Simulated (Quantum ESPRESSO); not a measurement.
Runs of Quantum ESPRESSO 7.5 on ReB2. It takes space group P6_3/mmc (No. 194, hexagonal). Conventional cell: a = 2.900 Å, b = 2.900 Å, c = 7.478 Å, α = 90.00°, β = 90.00°, γ = 120.00°. Around Re (site symmetry -6m2) lie 8 B at 2.23 to 2.26 Å. B (site symmetry 3m) is surrounded by 3 B at 1.82 Å. 

```csv
task,level,potentials or basis,form of the LDA correlation,gap on the mesh (eV),pressure (GPa),V0 of scaled cells (Å³/atom),B0 (GPa),largest force (eV/Å)
equation of state,PBEsol,GBRV 1.5 PBEsol,-,-,-,8.99,(c),-
band structure,PBEsol,GBRV 1.5 PBEsol,-,none,(b),-,-,0.04
equation of state,LDA,GBRV 1.5 LDA,PZ81,-,-,8.86,373,-
band structure,LDA,GBRV 1.5 LDA,PZ81,none,-8.9,-,-,(a)
```

Alike in all rows: no spin polarisation; cell as given; k mesh 11 × 11 × 4; cutoff (eV) 612; smearing fermi-dirac 0.05 eV.

**Question.** Fill in the values left out.

**Answer.** (a) 0.02; (b) -3.4; (c) 360.

Caveats: the cell was scaled at fixed shape and fractional positions, which overstates the stiffness of a crystal with free parameters, most of all of layers and chains (some runs).

A k mesh can miss the band edges, and the runs leave out spin-orbit coupling on Re.

A gap of «none» marks a metal or a gap under the smearing width.

Not every run made on this cell is shown here.

Wall time of the runs with 6 atoms in the input: PBEsol band structure, 63 s; LDA band structure, 73 s; PBEsol equation of state, 3.4 min; LDA equation of state, 3.9 min. They ran on 2 MPI ranks of Arm Neoverse V2. Launch command of the longest: `OMP_NUM_THREADS=1 mpirun -n 2 pw.x -nk 2 -in pw.in > pw.out`. The times give a sense of scale, and aren't a controlled comparison. The hosts were shared with other jobs.
